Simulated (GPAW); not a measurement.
# Ge (Fd-3m) in GPAW: reference runs

Reference runs on Ge: the cell as given and a disturbed copy.

Program: GPAW 26.7.0. These are calculated values, not measurements. Logs are shortened: lines on timing, memory, paths and dates and some standing lists are left out, and cuts for length are marked. The log counts tension as positive stress, the text compression.

**Measured values to compare with.**

From “Electronic and optical properties of SixGe1-x-ySny alloys lattice-matched to Ge”, 2021, arxiv:2109.02782, for a bulk crystal of Ge at 300 K: band gap 0.807 eV (direct).

The results are compared with them further down.

## Step 1: The crystal as given

It takes space group Fd-3m (No. 227, cubic). The conventional cell has a = 5.658 Å, b = 5.658 Å, c = 5.658 Å, α = 90.00°, β = 90.00°, γ = 90.00°. Around Ge (site symmetry -43m) lie 4 Ge at 2.45 Å.

## Step 2: Single point, PBE

The input, run.py:

```python
from ase import Atoms
from ase.dft.bandgap import bandgap
from ase.io import write
from ase.units import Bohr, GPa
from gpaw import GPAW, PW
from gpaw.elf import elf_from_dft_calculation

atoms = Atoms(['Ge', 'Ge'],
              cell=[[0.0, 2.82891, 2.82891],
                    [2.82891, 0.0, 2.82891],
                    [2.82891, 2.82891, 0.0]],
              scaled_positions=[[0.75, 0.75, 0.75],
                                [0.5, 0.5, 0.5]],
              pbc=True)

calc = GPAW(mode=PW(600),
            xc='PBE',
            kpts={'size': (8, 8, 8), 'gamma': True},
            occupations={'name': 'fermi-dirac', 'width': 0.05},
            nbands=11,
            convergence={'density': 1e-05, 'energy': 1e-05},
            maxiter=150,
            txt='gpaw.txt')
atoms.calc = calc
energy = atoms.get_potential_energy()
forces = atoms.get_forces()
stress = atoms.get_stress()
calc.write('gs.gpw')
write('result.traj', atoms)
print(f'Energy: {energy:.6f} eV')
print('Forces (eV/A):')
print(forces.round(4))
print('Stress (GPa):', (stress / GPa).round(3))
print('Fermi level:', round(calc.get_fermi_level(), 4), 'eV')
print(f'Gap: {bandgap(calc)[0]:.4f} eV, direct: {bandgap(calc, direct=True)[0]:.4f} eV')

# fields on the real-space grid
write('density.cube', atoms, data=calc.get_pseudo_density() * Bohr**3)
write('potential.cube', atoms, data=calc.get_electrostatic_potential())
write('elf.cube', atoms, data=elf_from_dft_calculation(calc).data)
```

Potentials or basis: GPAW PAW data sets (gpaw-data 1.2.1), pw.

Launch:

```console
$ OMP_NUM_THREADS=1 python run.py
```

gpaw.txt:

```text
__  _  _
 | _ |_)|_||  |
 |__||  | ||/\| - 26.7.0

Input parameters:
  mode=PW(ecut=600.0),
  convergence={'density': 1e-05, 'energy': 1e-05},
  kpts=MonkhorstPack(size=(8, 8, 8), gamma=True),
  maxiter=150,
  nbands=11,
  occupations=Occupations(name='fermi-dirac', width=0.05),
  xc=XC(name='PBE')

Diagonalizing LCAO Hamiltonian
Converting LCAO to pw mode

           Ge

       Ge

Atoms  # Å, Bohr magnetons
|   | symbol |        x |        y |        z |    initial magnetic moments |
|---|--------|----------|----------|----------|-----------------------------|
| 0 |     Ge | 4.243365 | 4.243365 | 4.243365 | ( 0.0000,  0.0000,  0.0000) |
| 1 |     Ge | 2.828910 | 2.828910 | 2.828910 | ( 0.0000,  0.0000,  0.0000) |

Unit cell  # Å
| periodic |        x |        y |        z |  lengths |    angles |
|----------|----------|----------|----------|----------|-----------|
|      yes | 0.000000 | 2.828910 | 2.828910 | 4.000683 | 60.000000 |
|      yes | 2.828910 | 0.000000 | 2.828910 | 4.000683 | 60.000000 |
|      yes | 2.828910 | 2.828910 | 0.000000 | 4.000683 | 60.000000 |

Number of symmetries: 24
Symmetry operations  # r_c * U_cc + t_c -> r_c
|    | kind |            matrix            |
|----|------|------------------------------|
|  0 |  E   |  1, 0, 0,  0, 1, 0,  0, 0, 1 |
|  1 |  σ   |  1, 0, 0,  0, 0, 1,  0, 1, 0 |
|  2 |  σ   |  1, 0,-1,  0, 1,-1,  0, 0,-1 |
|  3 |  C3  |  1, 0,-1,  0, 0,-1,  0, 1,-1 |
|  4 |  C3  |  1,-1, 0,  0,-1, 1,  0,-1, 0 |
|  5 |  σ   |  1,-1, 0,  0,-1, 0,  0,-1, 1 |
|  6 |  σ   |  0, 1, 0,  1, 0, 0,  0, 0, 1 |
|  7 |  C3  |  0, 1, 0,  0, 0, 1,  1, 0, 0 |
|  8 |  C2  |  0, 1,-1,  1, 0,-1,  0, 0,-1 |
|  9 |  S4  |  0, 1,-1,  0, 0,-1,  1, 0,-1 |
| 10 |  C3  |  0, 0, 1,  1, 0, 0,  0, 1, 0 |
| 11 |  σ   |  0, 0, 1,  0, 1, 0,  1, 0, 0 |
| 12 |  S4  |  0, 0,-1,  1, 0,-1,  0, 1,-1 |
| 13 |  C3  |  0, 0,-1,  0, 1,-1,  1, 0,-1 |
| 14 |  S4  |  0,-1, 1,  1,-1, 0,  0,-1, 0 |
| 15 |  C2  |  0,-1, 1,  0,-1, 0,  1,-1, 0 |
| 16 |  C3  |  0,-1, 0,  1,-1, 0,  0,-1, 1 |
| 17 |  S4  |  0,-1, 0,  0,-1, 1,  1,-1, 0 |
| 18 |  S4  | -1, 1, 0, -1, 0, 1, -1, 0, 0 |
| 19 |  C3  | -1, 1, 0, -1, 0, 0, -1, 0, 1 |
| 20 |  C3  | -1, 0, 1, -1, 1, 0, -1, 0, 0 |
| 21 |  S4  | -1, 0, 1, -1, 0, 0, -1, 1, 0 |
| 22 |  σ   | -1, 0, 0, -1, 1, 0, -1, 0, 1 |
| 23 |  C2  | -1, 0, 0, -1, 0, 1, -1, 1, 0 |

BZ-sampling:
  Number of BZ points: 512
  Number of IBZ points: 29

  Monkhorst-Pack size: [8, 8, 8]
  Monkhorst-Pack shift: [0.0625, 0.0625, 0.0625]

K-points  # in reciprocal-cell coordinates
|     |                                coordinates |     weight |
|-----|--------------------------------------------|------------|
|   0 | (  0.00000000,   0.00000000,   0.00000000) | 0.00195312 |
|   1 | (  0.12500000,   0.12500000,   0.00000000) | 0.01171875 |
|   2 | (  0.12500000,   0.12500000,   0.12500000) | 0.01562500 |
|   3 | (  0.25000000,   0.12500000,   0.12500000) | 0.02343750 |
|   4 | (  0.25000000,   0.25000000,   0.00000000) | 0.01171875 |
|   5 | (  0.25000000,   0.25000000,   0.12500000) | 0.04687500 |
|   6 | (  0.25000000,   0.25000000,   0.25000000) | 0.01562500 |
|   7 | (  0.37500000,   0.25000000,  -0.37500000) | 0.04687500 |
|   8 | (  0.37500000,   0.25000000,   0.12500000) | 0.04687500 |
|   9 | (  0.37500000,   0.25000000,   0.25000000) | 0.04687500 |
| ... |                                            |            |
|  28 | (  0.50000000,   0.50000000,   0.50000000) | 0.00781250 |

Plane wave coefficients: 1540
Cutoff: 600.0 eV

Spin-components: 1 (collinear spins)
Bands:           11
Projectors:      10
Spin-degeneracy: 2
Datatype:        complex128

Density:
  Valence electrons: 8.0
  Components: 1
  Grid points: [24 24 24]
  Charge: 0.0  # |e|

Potential:
  Grid points: [24 24 24]

species:
  Ge:
    name:    Germanium
    Z:       32.0
    valence: 4
    core:    28
    charge:  0.0  # [|e|]
    compensation charges:
      type: gauss
      rc: 0.32  # [Å]
      lmax: 2
    cutoffs:
      filter: 1.77  # [Å]
      core: 3.42  # [Å]
    projectors
    | kind |    occ | energy [eV] | rcut [Å] |
    |------|--------|-------------|----------|
    |   4s |  2.000 |     -11.726 |    1.005 |
    |   4p |  2.000 |      -3.896 |    1.005 |
    |    s |        |      15.485 |    1.005 |
    |    p |        |      23.315 |    1.005 |
    |    d |        |       0.000 |    1.005 |

    Using partial waves for Ge as LCAO basis

Reference energy: -114195.275705  # eV

eigensolver:
  PPCG
  Converge bands: occupied
  niter=2

density mixing:
  MSR1-Mixer
  Pratt-step length: 0.05
  Maximum mixing coefficient: 0.75
  Old densities: 10
  SVD Regularization: 0.005
  Good broyden scale: 1.0
  Trust region scale: 1.0
  Backstep threshold: 4.0
  History deletion threshold: 6.0
  Fourier metric: weight=20.0, sigma=0.015

occupation numbers:
  Fermi-Dirac:
    width: 0.0500  # eV

poisson solver:
  ecut: 4800.0  # eV

xc functional:
  name: PBE with 2 nearest neighbor stencil

convergence criteria:
- Maximum integral of absolute [dens]ity change: 1e-05 electrons / valence electron
- Maximum [total energy] change in last 3 cyles: 1e-05 eV / valence electron
- Maximum integral of absolute [eigenst]ate change: 4e-08 eV^2 / valence electron
maximum number of iterations: 150

SCF iterations
|iter     | |      energy | eigst |  dens |
|---------|-|-------------|-------|-------|
|iter:   1| |   -9.029696 | -0.45 |       |
|iter:   2| |   -9.026874 | -2.72 | -0.91 |
|iter:   3| |   -8.995466 | -2.68 | -0.93 |
|iter:   4| |   -8.995498 | -3.59 | -1.53 |
|iter:   5| |   -8.995591 | -5.23 | -2.48 |
|iter:   6| |   -8.995598 | -6.77 | -3.16 |
|iter:   7| |   -8.995599c| -7.89c| -3.75 |
|iter:   8| |   -8.995599c| -8.44c| -5.09c|

Converged in 8 steps
Energy contributions relative to reference atoms: (reference = -114195.275705)

Energy contributions:
  Kinetic:          26.187938
  Coulomb:         -23.369112
  Zero:              0.005492
  External:          0.000000
  Xc:              -11.819580
  Entropy:          -0.000673
  Spinorbit:         0.000000
  ----------------------------
  Free energy:      -8.995935
  Extrapolated:     -8.995599

dipole moment: (3.691372, 3.691372, 3.691372)  # |e|*Ang

Fermi level: 6.044
Eigenvalues  # (at kpt = [0.000, 0.000, 0.000])
| band index |      eig [eV] | occ [0-2] |
|------------|---------------|-----------|
|          0 |        -6.778 |     2.000 |
|          1 |         5.979 |     1.569 |
|          2 |         5.979 |     1.569 |
|          3 |         5.979 |     1.569 |
|          4 |         6.069 |     0.749 |
|          5 |         8.538 |     0.000 |
|          6 |         8.538 |     0.000 |
|          7 |         8.538 |     0.000 |
|          8 |        12.428 |     0.000 |
|          9 |        15.366 |     0.000 |
|         10 |        15.369 |     0.000 |

Gap: 0.090 eV
Transition (v -> c):
  (s=0, k=0, n=3, [0.00, 0.00, 0.00]) -> (s=0, k=0, n=4, [0.00, 0.00, 0.00])
No difference between direct/indirect transitions

Forces  # eV/Ang
|        x |        y |        z |
|----------|----------|----------|
| -0.00000 | -0.00000 |  0.00000 |  # Ge   0
| -0.00000 | -0.00000 | -0.00000 |  # Ge   1

Stress tensor  # eV/Ang^3
|         x |         y |         z |
|-----------|-----------|-----------|
| -0.024333 | -0.000000 |  0.000000 |
| -0.000000 | -0.024333 |  0.000000 |
|  0.000000 |  0.000000 | -0.024333 |

# Writing to gs.gpw (mode='')
```

Wall time 8.7 s (1 thread of Intel Xeon Platinum 8488C (Sapphire Rapids), shared host); peak memory 0.15 GiB.

What came out:

| Item | Value |
| --- | --- |
| Free energy | -8.9959 eV |
| Pressure | 3.9 GPa |
| Band gap on the k mesh | 0.09 eV, direct |

Levels at points of the mesh, in eV from the valence-band top:
```csv
k point,band 1,band 2,band 3,band 4,band 5,band 6,band 7
"(0.00, 0.00, 0.00)",-12.76,0.00,0.00,0.00,0.09,2.56,2.56
"(0.50, 0.50, 0.00)",-8.88,-8.88,-3.07,-3.07,0.74,0.74,9.54
"(0.50, 0.50, 0.50)",-10.68,-7.59,-1.40,-1.40,0.20,3.75,3.75
```

## Step 3: Single point, PBE (atoms moved at random, drawn with an rms of 0.05 Å)

The input, run.py:

```python
from ase.dft.bandgap import bandgap
from ase.io import read, write
from ase.units import GPa
from gpaw import GPAW, PW

atoms = read('POSCAR')

calc = GPAW(mode=PW(600),
            xc='PBE',
            kpts={'size': (8, 8, 8), 'gamma': True},
            occupations={'name': 'fermi-dirac', 'width': 0.05},
            nbands=11,
            convergence={'density': 1e-05, 'energy': 1e-05},
            maxiter=150,
            txt='gpaw.txt')
atoms.calc = calc
energy = atoms.get_potential_energy()
forces = atoms.get_forces()
stress = atoms.get_stress()
calc.write('gs.gpw')
write('result.traj', atoms)
print(f'Energy: {energy:.6f} eV')
print('Forces (eV/A):')
print(forces.round(4))
print('Stress (GPa):', (stress / GPa).round(3))
print('Fermi level:', round(calc.get_fermi_level(), 4), 'eV')
print(f'Gap: {bandgap(calc)[0]:.4f} eV, direct: {bandgap(calc, direct=True)[0]:.4f} eV')
```

The input, POSCAR:

```
Ge
1.0
    0.0000000000      2.8289100000      2.8289100000
    2.8289100000      0.0000000000      2.8289100000
    2.8289100000      2.8289100000      0.0000000000
Ge
2
Direct
    0.7609660000      0.7332560000      0.7533390000
    0.4934450000      0.4893950000      0.5101500000
```

Potentials or basis: GPAW PAW data sets (gpaw-data 1.2.1), pw.

Launch:

```console
$ OMP_NUM_THREADS=1 python run.py
```

Wall time 55 s (1 thread of Intel Xeon Platinum 8488C (Sapphire Rapids), shared host); peak memory 0.28 GiB.

It converged, with:

```yaml
Free_energy: -8.9755 eV
Pressure: 4.1 GPa
Largest_force: 0.735 eV/Å
Band_gap_on_the_k_mesh: none (metal or under the smearing width)
```

Forces in eV/Å, atoms in the order of the input:
```
Ge   0.461 -0.395 -0.414
Ge  -0.461  0.395  0.414
```

Stress tensor (GPa, compression positive):
```
 4.05 -1.19 -1.13
-1.19  4.07  1.34
-1.13  1.34  4.06
```

Levels at points of the mesh, in eV from the Fermi level:
| k point | band 2 | band 3 | band 4 | band 5 | band 6 | band 7 |
| --- | --- | --- | --- | --- | --- | --- |
| (0.00, 0.00, 0.00) | -0.41 | -0.01 | 0.04 | 0.08 | 2.32 | 2.35 |
| (0.00, 0.00, 0.50) | -7.58 | -1.68 | -1.35 | 0.04 | 3.38 | 3.85 |
| (0.00, 0.50, 0.00) | -7.59 | -1.68 | -1.35 | 0.05 | 3.38 | 3.85 |
| (0.00, 0.50, 0.50) | -8.85 | -3.22 | -3.12 | 0.53 | 0.75 | 9.36 |
| (0.50, 0.00, 0.00) | -7.99 | -1.49 | -1.46 | 0.25 | 3.70 | 3.74 |
| (0.50, 0.00, 0.50) | -8.87 | -3.21 | -3.13 | 0.55 | 0.73 | 9.37 |
| (0.50, 0.50, 0.00) | -8.87 | -3.21 | -3.13 | 0.54 | 0.74 | 9.37 |
| (0.50, 0.50, 0.50) | -7.61 | -1.68 | -1.34 | 0.06 | 3.38 | 3.87 |

## Step 4: Equation of state, PBE

The input, run.py:

```python
from ase import Atoms
from ase.eos import EquationOfState
from ase.io import Trajectory
from ase.units import GPa
from gpaw import GPAW, PW

atoms = Atoms(['Ge', 'Ge'],
              cell=[[0.0, 2.82891, 2.82891],
                    [2.82891, 0.0, 2.82891],
                    [2.82891, 2.82891, 0.0]],
              scaled_positions=[[0.75, 0.75, 0.75],
                                [0.5, 0.5, 0.5]],
              pbc=True)

traj = Trajectory('eos.traj', 'w')
volumes, energies = [], []
for x in [0.94, 0.96, 0.98, 1.0, 1.02, 1.04, 1.06]:
    a = atoms.copy()
    a.set_cell(atoms.cell * x**(1 / 3), scale_atoms=True)
    calc = GPAW(mode=PW(600),
                xc='PBE',
                kpts={'size': (8, 8, 8), 'gamma': True},
                occupations={'name': 'fermi-dirac', 'width': 0.05},
                nbands=11,
                convergence={'density': 1e-05, 'energy': 1e-05},
                maxiter=150,
                txt=f'eos-{x:.2f}.txt')
    a.calc = calc
    energies.append(a.get_potential_energy(force_consistent=True))
    volumes.append(a.get_volume())
    p = -a.get_stress()[:3].mean() / GPa
    calc.write(f'eos-{x:.2f}.gpw')
    traj.write(a)
    print(f'{x:.2f} {volumes[-1]:10.4f} A^3 {energies[-1]:14.6f} eV {p:9.3f} GPa', flush=True)

v0, e0, B = EquationOfState(volumes, energies, eos='birchmurnaghan').fit()
print(f'V0 = {v0:.4f} A^3, E0 = {e0:.6f} eV, B0 = {B / GPa:.2f} GPa')
```

Potentials or basis: GPAW PAW data sets (gpaw-data 1.2.1), pw.

Launch:

```console
$ OMP_NUM_THREADS=1 python run.py
```

Log:

```text
__  _  _
 | _ |_)|_||  |
 |__||  | ||/\| - 26.7.0

Input parameters:
  mode=PW(ecut=600.0),
  convergence={'density': 1e-05, 'energy': 1e-05},
  kpts=MonkhorstPack(size=(8, 8, 8), gamma=True),
  maxiter=150,
  nbands=11,
  occupations=Occupations(name='fermi-dirac', width=0.05),
  xc=XC(name='PBE')

Diagonalizing LCAO Hamiltonian
Converting LCAO to pw mode

           Ge

       Ge

Atoms  # Å, Bohr magnetons
|   | symbol |        x |        y |        z |    initial magnetic moments |
|---|--------|----------|----------|----------|-----------------------------|
| 0 |     Ge | 4.156741 | 4.156741 | 4.156741 | ( 0.0000,  0.0000,  0.0000) |
| 1 |     Ge | 2.771161 | 2.771161 | 2.771161 | ( 0.0000,  0.0000,  0.0000) |

Unit cell  # Å
| periodic |        x |        y |        z |  lengths |    angles |
|----------|----------|----------|----------|----------|-----------|
|      yes | 0.000000 | 2.771161 | 2.771161 | 3.919013 | 60.000000 |
|      yes | 2.771161 | 0.000000 | 2.771161 | 3.919013 | 60.000000 |
|      yes | 2.771161 | 2.771161 | 0.000000 | 3.919013 | 60.000000 |

Number of symmetries: 24
Symmetry operations  # r_c * U_cc + t_c -> r_c
|    | kind |            matrix            |
|----|------|------------------------------|
|  0 |  E   |  1, 0, 0,  0, 1, 0,  0, 0, 1 |
|  1 |  σ   |  1, 0, 0,  0, 0, 1,  0, 1, 0 |
|  2 |  σ   |  1, 0,-1,  0, 1,-1,  0, 0,-1 |
|  3 |  C3  |  1, 0,-1,  0, 0,-1,  0, 1,-1 |
|  4 |  C3  |  1,-1, 0,  0,-1, 1,  0,-1, 0 |
|  5 |  σ   |  1,-1, 0,  0,-1, 0,  0,-1, 1 |
|  6 |  σ   |  0, 1, 0,  1, 0, 0,  0, 0, 1 |
[... 111 lines left out ...]
  name: PBE with 2 nearest neighbor stencil

convergence criteria:
- Maximum integral of absolute [dens]ity change: 1e-05 electrons / valence electron
- Maximum [total energy] change in last 3 cyles: 1e-05 eV / valence electron
- Maximum integral of absolute [eigenst]ate change: 4e-08 eV^2 / valence electron
maximum number of iterations: 150

SCF iterations
|iter     | |      energy | eigst |  dens |
|---------|-|-------------|-------|-------|
|iter:   1| |   -8.930949 | -0.45 |       |
|iter:   2| |   -8.926263 | -2.71 | -0.90 |
|iter:   3| |   -8.884528 | -2.57 | -0.92 |
|iter:   4| |   -8.884635 | -3.46 | -1.53 |
|iter:   5| |   -8.884728 | -5.18 | -2.44 |
|iter:   6| |   -8.884733 | -6.77 | -3.20 |
|iter:   7| |   -8.884733c| -7.87c| -3.73 |
|iter:   8| |   -8.884733c| -8.41c| -5.06c|

Converged in 8 steps
Energy contributions relative to reference atoms: (reference = -114195.275705)

Energy contributions:
  Kinetic:          34.564793
  Coulomb:         -30.333039
  Zero:              0.006594
  External:          0.000000
  Xc:              -13.123003
  Entropy:          -0.000156
  Spinorbit:         0.000000
  ----------------------------
  Free energy:      -8.884812
  Extrapolated:     -8.884733

dipole moment: (3.732997, 3.732997, 3.732997)  # |e|*Ang

Fermi level: 6.852
Eigenvalues  # (at kpt = [0.000, 0.000, 0.000])
| band index |      eig [eV] | occ [0-2] |
|------------|---------------|-----------|
|          0 |        -6.579 |     2.000 |
|          1 |         6.668 |     1.950 |
|          2 |         6.668 |     1.950 |
|          3 |         6.668 |     1.950 |
|          4 |         7.347 |     0.000 |
|          5 |         9.249 |     0.000 |
|          6 |         9.249 |     0.000 |
|          7 |         9.249 |     0.000 |
|          8 |        13.266 |     0.000 |
|          9 |        16.208 |     0.000 |
|         10 |        16.212 |     0.000 |

Gap: 0.401 eV
Transition (v -> c):
  (s=0, k=0, n=3, [0.00, 0.00, 0.00]) -> (s=0, k=28, n=4, [0.50, 0.50, 0.50])
Direct/indirect transitions are different
Direct gap: 0.678 eV
Transition at: (s=0, k=0, n=3, [0.00, 0.00, 0.00])

Stress tensor  # eV/Ang^3
|         x |         y |         z |
|-----------|-----------|-----------|
| -0.059204 |  0.000000 |  0.000000 |
|  0.000000 | -0.059204 | -0.000000 |
|  0.000000 | -0.000000 | -0.059204 |

# Writing to eos-0.94.gpw (mode='')
```

eos-0.96.txt:

```text
SCF iterations
|iter     | |      energy | eigst |  dens |
|---------|-|-------------|-------|-------|
|iter:   1| |   -8.974271 | -0.45 |       |
|iter:   2| |   -8.970268 | -2.71 | -0.90 |
|iter:   3| |   -8.932296 | -2.61 | -0.92 |
|iter:   4| |   -8.932384 | -3.51 | -1.53 |
|iter:   5| |   -8.932476 | -5.20 | -2.45 |
[... 39 lines left out ...]
  (s=0, k=0, n=3, [0.00, 0.00, 0.00]) -> (s=0, k=28, n=4, [0.50, 0.50, 0.50])
Direct/indirect transitions are different
Direct gap: 0.475 eV
Transition at: (s=0, k=0, n=3, [0.00, 0.00, 0.00])

Stress tensor  # eV/Ang^3
|         x |         y |         z |
|-----------|-----------|-----------|
| -0.046166 |  0.000000 |  0.000000 |
|  0.000000 | -0.046166 | -0.000000 |
|  0.000000 | -0.000000 | -0.046166 |

# Writing to eos-0.96.gpw (mode='')
```

Run time: 48 s. Hardware: 1 thread of Intel Xeon Platinum 8488C (Sapphire Rapids), shared host; peak memory 0.24 GiB.

What came out:

```yaml
Equilibrium_volume: "24.00 Å³/atom (rough: see the caveat)"
Bulk_modulus: 58 GPa (rough)
```

Energy against volume, from the lowest point:
```tsv
volume (Å³/atom)	energy (meV/atom)
21.281	71.32
21.733	47.43
22.186	29.11
22.639	15.76
23.092	6.72
23.545	1.58
23.997	0.00
```

Caveat: the minimum lies near or beyond the end of the volumes run.

## Step 5: The runs side by side

| task | cell | gap on the mesh (eV) | pressure (GPa) |
| --- | --- | --- | --- |
| single point | as given | 0.09 | 3.9 |
| single point | atoms moved at random, drawn with an rms of 0.05 Å | none | 4.1 |
| equation of state | as given | - | - |

Alike in all rows: level PBE; potentials or basis GPAW PAW data sets (gpaw-data 1.2.1), pw; no spin polarisation; k mesh 8 × 8 × 8; cutoff (eV) 600; smearing fermi-dirac 0.05 eV.

Caveats: the minimum lies near or beyond the end of the volumes run (some runs).

Absolute energies hang on the potentials; compare differences alone.

## Step 6: Against experiment

Step 2. Measured gap of Ge: 0.807 eV (direct; 300 K; “Electronic and optical properties of SixGe1-x-ySny alloys lattice-matched to Ge”, 2021, arxiv:2109.02782). This calculation gives 0.09 eV (-0.72 eV). 3 values of this kind are on record (0.666 to 0.807 eV); this one was drawn at random among those near their median. Spin-orbit coupling on Ge is left out. The value is that of PBE on a finite k mesh, which can miss the band edges, without temperature or zero-point motion. Semilocal functionals fall short of measured gaps as a rule.
